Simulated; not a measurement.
## Run record: bands, slopes and optics on a fine k mesh of La (P6_3/mmc)

Computed with LDA, PAW on the program's default frozen-core files (fitted under PBE), scalar-relativistic; not a measurement.

The cell comes from a PAW relaxation under the same functional.

Launched as:

```sh
dft run input.yaml --threads 1 --pin off --max-ram 3072MiB --backend cpu --events-out ev --progress --plain --runs-dir out
```

Input file:

```yaml
crystal:
  lattice:
    - [3.59041227326, 0.0, 0.0]
    - [-1.79520613663, 3.1093882387, 0.0]
    - [0.0, 0.0, 5.8656448401]
  atoms:
    - { symbol: La, position: [0.333333333333, 0.666666666667, 0.25] }
    - { symbol: La, position: [0.666666666667, 0.333333333333, 0.75] }
kpoints:
  mp_grid: { grid: [12, 12, 6] }
scf:
  occupations: { method: fermi_dirac, width: 0.1 }
hamiltonian:
  xc: lda
  pseudopotentials: { kind: paw }
output:
  forces: true
  stress: true
  eigenvalues: true
  eigenstates:
    nscf_kmesh: { grid: [16, 16, 12] }
    de_dk: true
    e_range: [-14, 14]
  optics:
    e_range: [0, 25]
    de: 0.2
    sigma: 0.1
    bands: { spectra_wanted_up_to: 25 }
    nscf_kmesh: { grid: [16, 16, 12] }
    drude_damping: 0.03
checkpoint:
  write: ck
  write_wavefunctions: false
```

Output:

```
Warning: RAYON_NUM_THREADS=1 ignored (pool sized by the plan → 1); use --threads N
Engine: dft, aarch64-unknown-linux-gnu
Pseudopotentials: kind: paw
Pseudopotential: La, paw, valence charge 11, recommended cutoff 420 eV (normal), La.paw
Functional definition: SPW92
  exchange = slater_x
  correlation = pw_c
Crystal: 2 atoms, lattice volume = 65.484 Å³
Basis set: ecut = 420 eV, 1285 PW (Γ)
Bands: 15, of which v1, the nominal top of the filled ones, is band 11 counted from 1 (10 counted from 0)
Symmetry: 24 space group operations
Space group: P63/mmc (ITA 194), of the structure as read, at distance tolerance 4.0e-5 Å
k-points: 76 of 864
Non-local potential: La, projectors of the file, l = 0: 3, l = 1: 2, l = 2: 2, l = 3: 3
PAW form: soft (Blöchl's): semilocal exchange-correlation on the pseudo side does not see the compensation charge
PAW frozen core: La, regenerated for the run's functional, and the local potential with it (the file was generated under x = pbe(κ = 0.804, μ = 0.2195149727645171), c = pbe(β = 0.06672455060314922))
PAW one-centre angular grid: La, 590 points (default); XC on 64 Gauss nodes
Initial density: superposition of atomic densities (neutral atoms: chi_scale 0, normalization atom), corrected by the library's trained network
Initial wavefunctions: pseudopotential atomic-orbital guess
Functional: x = slater, c = lda
SCF iter   1: F=—  HF=-12152.280934 eV  |F-HF|=—  |Δ(HF+E_count)|=         —  Δρ=5.06e-3  dr2=1.09e-2  ethr=1.77e-3  ⟨swp⟩=5.0  Hψ=5943  notcnv=0
preconditioner: auto → Kerker (q_TF=auto, 2.275 Å⁻¹)  [metal: Δε(μ)=0.009 eV  Ē_g=12.132 eV  σ=0.100 eV  W_gap=0.02  n_scr=10 (ndim 8)  ℏωp=19.5 eV  f_vac=0.000  D(μ)=3.46/eV (n_scr^D=34)]
SCF iter   2: F=—  HF=-12152.277389 eV  |F-HF|=—  |Δ(HF+E_count)|=   3.55e-3  Δρ=2.53e-3  dr2=2.79e-3  ethr=4.97e-5  ⟨swp⟩=2.9  Hψ=3009  notcnv=0
SCF iter   3: F=—  HF=-12152.277190 eV  |F-HF|=—  |Δ(HF+E_count)|=   1.99e-4  Δρ=5.47e-4  dr2=2.11e-4  ethr=1.27e-5  ⟨swp⟩=3.0  Hψ=1973  notcnv=0
SCF iter   4: F=—  HF=-12152.277189 eV  |F-HF|=—  |Δ(HF+E_count)|=   1.32e-6  Δρ=9.29e-5  dr2=4.45e-6  ethr=9.60e-7  ⟨swp⟩=1.6  Hψ=1267  notcnv=0
SCF iter   5: F=—  HF=-12152.277189 eV  |F-HF|=—  |Δ(HF+E_count)|=   7.58e-7  Δρ=1.39e-5  dr2=1.34e-7  ethr=2.02e-8  ⟨swp⟩=2.1  Hψ=1938  notcnv=0
SCF iter   6: F=—  HF=-12152.277189 eV  |F-HF|=—  |Δ(HF+E_count)|=   7.45e-7  Δρ=2.67e-6  dr2=3.61e-9  ethr=6.08e-10  ⟨swp⟩=2.4  Hψ=1791  notcnv=0
SCF iter   7: F=—  HF=-12152.277189 eV  |F-HF|=—  |Δ(HF+E_count)|=  9.09e-11  Δρ=3.15e-7  dr2=5.65e-11  ethr=1.64e-11  ⟨swp⟩=2.8  Hψ=2083  notcnv=0
SCF iter   8: F=-12152.277189 eV  HF=-12152.277189 eV  |F-HF|=1.82e-12  |Δ(HF+E_count)|=  7.28e-12  Δρ=6.32e-8  dr2=1.70e-12  ethr=1.00e-12  ⟨swp⟩=8.0  Hψ=6746  notcnv=0
SCF 1 converged in 8 iterations: F = -12152.277189 eV  dr2 = 1.70e-12
  greatest PAW one-centre occupation: 0.975 electrons in one spin orbital (limit 2), on the La atom at site 1 (counted from 0), in its partial waves of l = 0
NSCF: frozen V_eff on 210 k-points
NSCF: frozen V_eff on 210 k-points
NSCF: frozen V_eff on 210 k-points
output.optics: what the bands over the 61 summed would add to eps1, eps2 and the energy-loss function is held between a lower and an upper bound (8 Lanczos steps). eps1, eps2 and their loss function (loss_summed_bands) are given ...
SCF converged after 8 iterations
Free energy (F): -12152.277189 eV
Harris-Foulkes:  -12152.277189 eV  (|F-HF|=1.82e-12)
Internal energy: -12152.164718 eV  (E = F + TS)
E sigma→0 (E₀):  -12152.220953 eV
Entropy (-TS):   -0.112471 eV (-56.235 meV/atom)
Fermi energy:    12.458799 eV
--- Per-component energies (eV) ---
  E_band       = -55.673592
  E_kinetic    = 390.524246
  E_local      = -591.010265  (includes V_loc(G=0)·N_el)
  E_nonlocal   = 197.764258
  E_hartree    = 188.584210
  E_xc         = -278.431437
  E_vxc        = -297.116056  (∫ρ·V_xc dr)
  E_paw        = -10487.255965  (= ΣΔE_a)
  E_vpaw       = -133.004200  (= ΣTr[D̂ρ^β])
  E_aug_tail   = -0.000000  (compensation charges beyond the density's cutoff)
  E_ewald      = -1572.985197
  E_core_change = 0.645433  (= ΣΔE_core)
  E_smearing   = -0.112471  (= −TS)
  E_closure    = -0.000000  (closes the sum)
  Σ components = -12152.277189   (vs F -12152.277189, Δ=0.00e0)
--- Forces (eV/Å), atoms counted from 1 ---
  atom   1  La     0.00000000    -0.00000000     0.00000000
  atom   2  La     0.00000000     0.00000000     0.00000000
  max |Σ_I F_I| component: 1.39e-17 eV/Å
--- Stress (GPa, compression-positive) ---
        0.000810       0.000000       0.000000
       -0.000000       0.000810       0.000000
        0.000000       0.000000       0.007223
  P = ⅓ Tr σ = 0.0029 GPa (0.029 kbar)
--- Fermi surface from the table of eigenstates, both spin states counted (twice the sheets' area in a run without spin) ---
  How far the three rows differ hints at the mesh's error and does not bound it.
  reading                E - E_F (eV)   area (Å⁻²)  resistivity times mean free path along x, y, z (Ω·m²), under one mean free path over the surface
  by tetrahedra               -0.0000       34.564  1.0083e-15  1.0083e-15  7.1014e-16
  by the states' slopes       -0.0056       39.932  8.6600e-16  8.6600e-16  6.2147e-16
  on every second point        0.0070       23.642  1.4205e-15  1.4205e-15  1.0965e-15
```

The calculation finished and met its thresholds.

Head of optics.tsv:

```
# E[eV]	eps2_interband_xx	eps2_interband_yy	eps2_interband_zz	eps2_interband_xy	eps2_interband_xz	eps2_interband_yz	eps1_interband_xx	eps1_interband_yy	eps1_interband_zz	
# format = dft-optics/6
# intraband_term = drude
# n_periodic_directions = 3
# eps1_interband_at_0(xx yy zz xy xz yz) = 380.078103 380.078103 468.729798 -0.000000 0.000000 0.000000
# eps1_interband_at_0_completed(xx yy zz) = 380.089346 380.089346 468.741348
# k_sum = mesh_cells
# eps2_relative_error = 0.0025
# drude_weight_relative_error = 0.0016
# eps1_interband_at_0_relative_error = 0.0050
# f_sum_interband_n_eff(xx yy zz) = 20.424684 20.424684 19.890791
# f_sum_interband_n_eff_momentum_only(xx yy zz) = 20.833862 20.833862 19.845817
# fermi_ev = 12.454432
# fermi_mp_grid = 16 16 12
# fermi_mp_shift = 0 0 0
# occupation_method = fermi_dirac
# smearing_width_ev = 1e-1
# drude_damping_ev = 3e-2
# drude_plasma_energy_squared_ev2(xx yy zz xy xz yz) = 28.447864 28.447864 39.408901 0.000000 0.000000 0.000000
# drude_plasma_energy_ev(xx yy zz) = 5.333654 5.333654 6.277651
# f_sum_intraband_n_eff(xx yy zz) = 1.351046 1.351046 1.871607
# unresolved_interband_energy_squared_ev2(xx yy zz xy xz yz) = 0.000000 0.000000 0.000000 0.000000 0.000000 0.000000
# f_sum_unresolved_interband_n_eff(xx yy zz) = 0.000000 0.000000 0.000000
# f_sum_n_eff(xx yy zz) = 21.775730 21.775730 21.762398 of n_electrons = 22.000000
# loss_f_sum_n_eff(xx yy zz) = 21.770774 21.770774 21.757528
# perfect_screening_sum(xx yy zz) = 0.999999 0.999999 0.999999
# perfect_screening_sum_on_rows(xx yy zz) = 1.000239 1.000239 0.999898
# perfect_screening_limit(xx yy zz) = 1.000000 1.000000 1.000000
# n_bands = 61
# n_bands_set_by = photon_energy
# valid_up_to_ev = 27.888610
# evaluated_top_ev = 66.800000
# all_electron_strengths = true
# band_completion = completed
# response = whole
# tolerance = 0.01
# method = lanczos_chains
# lanczos_steps = 8
# chains_run = together
# ended_by = wanted_rows_settled
# boundable_up_to_ev = 26.303401
# wanted_up_to_ev = 25.000000
# change_inside_cells = 0.0005 (estimated)
# bound_at_0(xx yy zz) = bounded bounded bounded
```

**Optical peaks**

Independent-particle optical response of a crystal from Kohn-Sham bands on the fine mesh with a Drude term, no local fields or excitons; Cartesian axes as in the input; a zero of eps1 gives a sharp plasmon only where eps2 is small.

```
Fine mesh                         : 16, 16, 12
Window top                        : 25 eV
Line width                        : 0.1 eV
Drude damping                     : 0.03 eV
ε₁ rises through zero at x        : 9.55, 17.73, 21.04 eV
ε₂ there x                        : 0.45, 2.71, 1.21
ε₁ rises through zero at z        : 9.24, 20.67 eV
ε₂ there z                        : 0.36, 1.15
Plasma energy (x, y, z)           : 5.334, 5.334, 6.278 eV
Reflectivity at 1 eV, x-polarised : 0.7599
Reflectivity at 2 eV, x-polarised : 0.7824
Reflectivity at 3 eV, x-polarised : 0.7179
```

Optical constants:

Normal incidence from vacuum, light polarised along x.

* Fine mesh: 16, 16, 12
* Line width: 0.1 eV
* Drude damping: 0.03 eV

```
photon energy (eV)  refractive index  extinction  reflectivity  loss function  absorption (×10⁵ cm⁻¹)
               0.8             5.122       7.157         0.769         0.0122                   5.803
               1.6              3.11       5.635        0.7443         0.0204                   9.138
               2.4              1.35       4.412        0.7839         0.0263                   10.73
               3.2              1.22       3.296        0.6909         0.0527                   10.69
                 4             0.856       2.952        0.7183         0.0566                   11.97
               4.8             0.771       2.394        0.6521         0.0923                   11.65
               5.6             0.498       2.143        0.7088         0.0911                   12.16
               6.4             0.417       1.655        0.6484         0.1627                   10.74
               7.2             0.293       1.395        0.6757         0.1982                   10.18
                 8             0.264       0.931         0.571         0.5612                   7.549
               8.8             0.483       0.802        0.3206          1.008                   7.153
               9.6             0.492       0.449        0.1892          2.245                   4.367
              10.4              0.76       0.327        0.0513           1.06                   3.447
              11.2             0.877        0.44        0.0562         0.8322                   4.998
                12             0.945       0.244        0.0162         0.5075                   2.963
              12.8             1.072        0.21        0.0114         0.3157                   2.723
              13.6             1.178       0.184        0.0137         0.2146                   2.537
              14.4             1.315       0.159        0.0232         0.1358                   2.322
              15.2             1.605        0.12        0.0559         0.0577                   1.856
                16             1.867       0.583        0.1275         0.1489                   9.457
              16.8             1.695       0.883        0.1569         0.2243                   15.03
              17.6             1.201       1.252        0.2509         0.3319                   22.34
              18.4             1.213       1.111        0.2088         0.3682                   20.72
              19.2             0.953        1.09         0.238         0.4728                   21.21
                20             0.795       0.959        0.2323         0.6335                   19.44
              20.8             0.766        0.79        0.1815          0.825                   16.66
              21.6             0.854       0.743        0.1437         0.7723                   16.27
              22.4             0.824       0.906        0.2053         0.6638                   20.57
              23.2             0.638       0.885        0.2637         0.7974                    20.8
                24             0.423       0.809        0.3682          0.986                   19.67
              24.8             0.437       0.518        0.2511          2.149                   13.01
```

**Dielectric function**

| Property | Result |
| --- | --- |
| Fine mesh | 16, 16, 12 |
| Line width | 0.1 eV |
| Drude damping | 0.03 eV |

```tsv
photon energy (eV)	dielectric real xx	dielectric imag xx	dielectric real zz	dielectric imag zz
0.4	-145.3	124.9	-197.2	178.4
0.8	-24.99	73.32	-80.13	69.52
1.2	-26.25	57.65	-42.4	49.61
1.6	-22.08	35.05	-31.4	25.79
2	-27.01	27.9	-25.8	20.42
2.4	-17.64	11.91	-17.09	12.34
2.8	-12.85	10.32	-13.55	9.629
3.2	-9.372	8.044	-9.453	6.225
3.6	-9.503	8.715	-9.486	7.573
4	-7.98	5.054	-8.523	5.175
4.4	-6.081	4.123	-6.136	3.341
4.8	-5.136	3.693	-5.541	3.629
5.2	-4.699	3.271	-4.758	2.162
5.6	-4.343	2.132	-3.583	1.517
6	-3.194	1.568	-2.464	1.65
6.4	-2.566	1.382	-2.376	1.751
6.8	-2.223	1.27	-2.188	1.342
7.2	-1.86	0.819	-1.846	1.054
7.6	-1.326	0.601	-1.414	0.74
8	-0.797	0.492	-1.041	0.624
8.4	-0.349	0.657	-0.69	0.473
8.8	-0.41	0.774	-0.329	0.408
9.2	-0.283	0.554	-0.033	0.36
9.6	0.041	0.442	0.318	0.334
10	0.265	0.44	0.882	0.528
10.4	0.471	0.497	0.498	1.346
10.8	0.651	0.53	0.289	0.804
11.2	0.576	0.772	0.444	0.706
11.6	0.652	0.503	0.587	0.622
12	0.834	0.46	0.675	0.568
12.4	0.96	0.474	0.803	0.494
12.8	1.106	0.45	0.971	0.471
13.2	1.215	0.456	1.124	0.455
13.6	1.354	0.434	1.21	0.427
14	1.532	0.431	1.4	0.452
14.4	1.705	0.419	1.455	0.39
14.8	2.011	0.359	1.876	0.224
15.2	2.56	0.387	2.444	0.273
15.6	3.63	1.091	3.486	0.931
16	3.144	2.177	3.402	1.955
16.4	2.325	3.067	2.361	2.898
16.8	2.094	2.992	1.97	3.098
17.2	0.958	4.244	1.322	3.702
17.6	-0.126	3.008	0.192	2.987
18	0.382	2.343	0.277	2.406
18.4	0.236	2.695	0.306	2.54
18.8	-0.58	2.547	-0.32	2.749
19.2	-0.281	2.077	-0.399	1.985
19.6	-0.457	1.701	-0.254	1.753
20	-0.288	1.524	-0.37	1.504
20.4	-0.233	1.289	-0.176	1.221
20.8	-0.038	1.211	0.096	1.139
21.2	0.039	1.184	0.242	1.228
21.6	0.177	1.27	0.341	1.469
22	0.059	1.447	0.187	1.583
22.4	-0.142	1.493	-0.094	1.845
22.8	-0.277	1.331	-0.56	1.721
23.2	-0.376	1.129	-0.846	1.026
23.6	-0.617	1.035	-0.561	0.7
24	-0.475	0.685	-0.441	0.655
24.4	-0.291	0.416	-0.401	0.392
24.8	-0.077	0.452	-0.216	0.339
```

Caveats: frozen-core PAW files fitted under PBE, their cores solved anew for the functional of the run; large density of states at the Fermi level, a magnetic or distorted state may lie lower; these sums move with the mesh, by several per cent and more for small sheets; Fermi surface not resolved by the mesh.

Cost: 21 min on 1 thread of Arm Neoverse V2 (shared host), peak memory 2.1 GiB.
